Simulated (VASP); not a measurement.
The system is CuF2.

```xyz
3
Lattice="3.7470 0.0000 0.0000 0.0000 3.7470 0.0000 0.0000 0.0000 3.6073" Properties=species:S:1:pos:R:3 pbc="T T T"
Cu    0.0000    0.0000    0.0000
F     0.0000    1.8735    0.0000
F     1.8735    0.0000    0.0000
```

The cell comes from a database or a generator and needn't be the stable form of this composition.

- Program: VASP 6.6.1
- Task: single point
- Functional: PBEsol
- Potentials or basis: VASP PAW PBE potentials, release 64 (Cu, F)
- Cutoff: 520 eV
- k mesh: 7 × 7 × 7
- Occupations: fermi-dirac, width 0.05 eV
- Spin: no spin polarisation

On this cell: pressure -2.8 GPa; largest force under 0.003 eV/Å; band gap on the k mesh none (metal or under the smearing width).

The same run follows on a disturbed copy (atoms moved at random, drawn with an rms of 0.05 Å):

```xyz
3
Lattice="3.7470 0.0000 0.0000 0.0000 3.7470 0.0000 0.0000 0.0000 3.6073" Properties=species:S:1:pos:R:3 pbc="T T T"
Cu   -0.0174   -0.0698    0.0210
F    -0.0063    1.8676   -0.0461
F     1.8656   -0.0845    0.0014
```

Q: What changes?

A: The energy (extrapolated to zero smearing) moves by +14.1 meV/atom; pressure -2.3 GPa; largest force 1.219 eV/Å; band gap on the k mesh none (metal or under the smearing width).

Forces in eV/Å, atoms in the order of the input:
```
Cu   0.166  1.064 -0.073
F   -0.011 -1.219  0.027
F   -0.155  0.155  0.045
```

Stress tensor (GPa, compression positive):
```
-3.85 -0.02  0.01
-0.02 -2.76  0.25
 0.01  0.25 -0.31
```

Caveats: the PAW data sets were made with another functional, which shifts forces and pressure a little; an odd number of electrons without spin polarisation forces a metal; a magnetic or distorted state may lie lower; the run has no spin polarisation; semilocal functionals often make such compounds metallic where correlation or magnetic order opens a gap, which also shifts bond lengths.

Of two timed runs behind this (PBEsol single point; inputs of 3 atoms), the shorter took 27 s of wall time and the longer 2 min, on one MPI rank of Intel Xeon Platinum 8259CL (Skylake/Cascade Lake). Launch command: `mpirun -np 1 vasp_std > vasp.out`. The hosts were shared with other jobs, which can slow a run.
